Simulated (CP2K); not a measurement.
TiMo:

```
Mo Ti
1.0
     2.84799    0.00000    0.00000
    -1.06465    2.64151    0.00000
     0.00000    0.00000    4.25072
Mo Ti
1 1
Direct
  0.00000 0.00000 0.00000
  0.50000 0.50000 0.50000
```

The cell comes from a database or a generator and needn't be the stable form of this composition.

```yaml
Program: CP2K 2026.2
Task: relaxation of cell and atoms
Functional: LDA
Potentials_or_basis: GTH_POTENTIALS Mo GTH-PADE-q14, Ti GTH-PADE-q12; TZVP-MOLOPT-PBE-GTH basis
Density_cutoff: 6123 eV
k_mesh: 8 × 8 × 5
Occupations: fermi-dirac, width 0.1 eV
Spin: no spin polarisation
```

At the start: pressure -10.7 GPa; volume 15.99 Å³/atom.

**Question.** How do energy, volume and symmetry change on relaxing?

**Answer.** Over 13 steps the energy falls by 34.0 meV/atom and the volume is 15.09 Å³/atom (-5.6 %); space group Cmmm (No. 65, to 0.05 Å).

Step by step:
```tsv
step	energy change (eV)	largest force (eV/Å)	volume (Å³)
1	0.0000	0.0000	31.98
2	-0.0156	0.0000	31.74
3	-0.0665	0.0000	29.99
4	-0.0672	0.0000	30.17
5	-0.0672	0.0000	30.16
6	-0.0674	0.0000	30.12
7	-0.0676	0.0000	30.10
8	-0.0679	0.0000	30.10
9	-0.0680	0.0000	30.14
10	-0.0680	0.0000	30.17
11	-0.0680	0.0000	30.17
12	-0.0680	0.0000	30.17
13	-0.0680	0.0000	30.17
```

Final structure:
```yaml
crystal:
  lattice:
    - [2.77191, 0.00000, 0.00000]
    - [-1.04242, 2.56863, 0.00000]
    - [0.00000, 0.00000, 4.23788]
  atoms:
    - { symbol: Mo, position: [0.00000, 0.00000, 0.00000] }
    - { symbol: Ti, position: [0.50000, 0.50000, 0.50000] }
```

Caveat: the basis of atomic orbitals isn't converged, which shifts pressures, moduli and gaps.

Run time: the LDA cell relaxation behind this (2 atoms in its input) took 20 min on one thread of Intel Xeon Platinum 8488C (Sapphire Rapids). Command: `OMP_NUM_THREADS=1 cp2k.psmp -i timo_vcrelax.inp -o timo_vcrelax.out`. The host was shared with other jobs.
